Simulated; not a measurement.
TaAs$_{2}$: a faulty run and its cure

Intended: TaAs$_{2}$, PBE, plane waves and PAW. The input:

```yaml
crystal:
  lattice:
    - [4.683749572, -1.7099525662, 0.0]
    - [4.683749572, 1.7099525662, 0.0]
    - [-3.8745662758, 0.0, 6.7702717248]
  atoms:
    - { symbol: Ta, position: [0.84251006, 0.84251006, 0.80383671] }
    - { symbol: Ta, position: [0.15748994, 0.15748994, 0.19616329] }
    - { symbol: As, position: [0.13975319, 0.13975319, 0.52783753] }
    - { symbol: As, position: [0.86024681, 0.86024681, 0.47216247] }
    - { symbol: As, position: [0.5943456, 0.5943456, 0.89408287] }
    - { symbol: As, position: [0.4056544, 0.4056544, 0.10591713] }
basis:
  ecutwfc: 420
kpoints:
  mp_grid: { grid: [1, 1, 1] }
hamiltonian:
  xc: pbe
scf:
  occupations: { method: gaussian, width: 0.1 }
output:
  forces: true
  stress: true
  eigenvalues: true
```

Command:

```bash
dft run input.yaml --threads 1 --pin off --max-ram 2560MiB --backend cpu --events-out ev --progress --plain --runs-dir out
```

The program printed (HF is the Harris–Foulkes energy, dr2 the density residual in eV):

```text
Pseudopotential: Ta, paw, valence charge 13, recommended cutoff 420 eV (normal)
Pseudopotential: As, paw, valence charge 15, recommended cutoff 420 eV (normal)
Crystal: 6 atoms, lattice volume = 108.446 Å³
Basis set: ecut = 420 eV, 2141 PW (Γ), exchange–correlation on 72×72×108 points (8 copies of the dense FFT grid, shifted against one another)
Bands: 52, of which v1, the nominal top of the filled ones, is band 43 counted from 1 (42 counted from 0)
Symmetry: 4 space group operations
Space group: C2/m (ITA 12), of the structure as read, at distance tolerance 4.8e-5 Å
k-points: 1
Initial density: superposition of atomic densities, corrected by the library's trained network
SCF iter   1: HF=-39286.726686 eV  Δρ=4.22e-2  dr2=3.79e0
SCF iter   2: HF=-39286.063177 eV  Δρ=2.41e-2  dr2=1.15e0
SCF iter   3: HF=-39285.790712 eV  Δρ=4.23e-3  dr2=2.15e-2
SCF iter   4: HF=-39285.795538 eV  Δρ=1.15e-3  dr2=1.94e-3
automatic band count: iteration 4 solves 50 bands in place of 52: the levels show a gap, and the empty bands left out lie too high to hold charge; the band table lists the bands solved (type scf.n_extra_bands for more)
   ...
SCF iter   7: HF=-39285.795704 eV  Δρ=4.08e-5  dr2=2.28e-6
SCF iter   8: HF=-39285.795706 eV  Δρ=8.41e-6  dr2=1.06e-7
SCF iter   9: F=-39285.795706 eV  HF=-39285.795707 eV  Δρ=4.03e-6  dr2=2.59e-8
SCF 1 converged in 9 iterations: F = -39285.795706 eV  dr2 = 2.59e-8
SCF converged after 9 iterations
Free energy (F): -39285.795706 eV
E sigma→0 (E₀):  -39285.795706 eV
Fermi energy:    15.438800 eV
--- Forces (eV/Å), atoms counted from 1 ---
  atom   1  Ta     2.41539237     0.00000000    -0.13457459
  atom   2  Ta    -2.41539237    -0.00000000     0.13457459
  atom   3  As     3.07924789    -0.00000000     0.95099595
  atom   4  As    -3.07924789     0.00000000    -0.95099595
  atom   5  As     0.54693761    -0.00000000     1.32922954
  atom   6  As    -0.54693761     0.00000000    -1.32922954
--- Stress (GPa, compression-positive) ---
       -4.404132      -0.000000       2.515031
       -0.000000      13.042975      -0.000000
        2.515030      -0.000000      13.696394
  P = ⅓ Tr σ = 7.4451 GPa (74.451 kbar)
```

Task: What is the cause?
A. An atom listed twice
B. Plain mixing at a large step in a long cell
C. One k-point for a metal
D. Lattice vectors converted from bohr twice
E. An atom left out of the cell, with fixed occupations

Result: C. One point can't sample a Fermi surface. The cure is a converged mesh.

Mended input, as a difference:

```diff
 kpoints:
-  mp_grid: { grid: [1, 1, 1] }
+  mp_grid: { grid: [12, 12, 6] }
```

Result of the mended run: a largest force of 0.204 eV/Å, no gap. The faulty run's energy lay 1.01 eV per atom higher.

Time of the mended run: 82 s on 1 thread of Intel(R) Xeon(R) Processor @ 2.70GHz, with other jobs on the host, peak memory 1.1 GiB.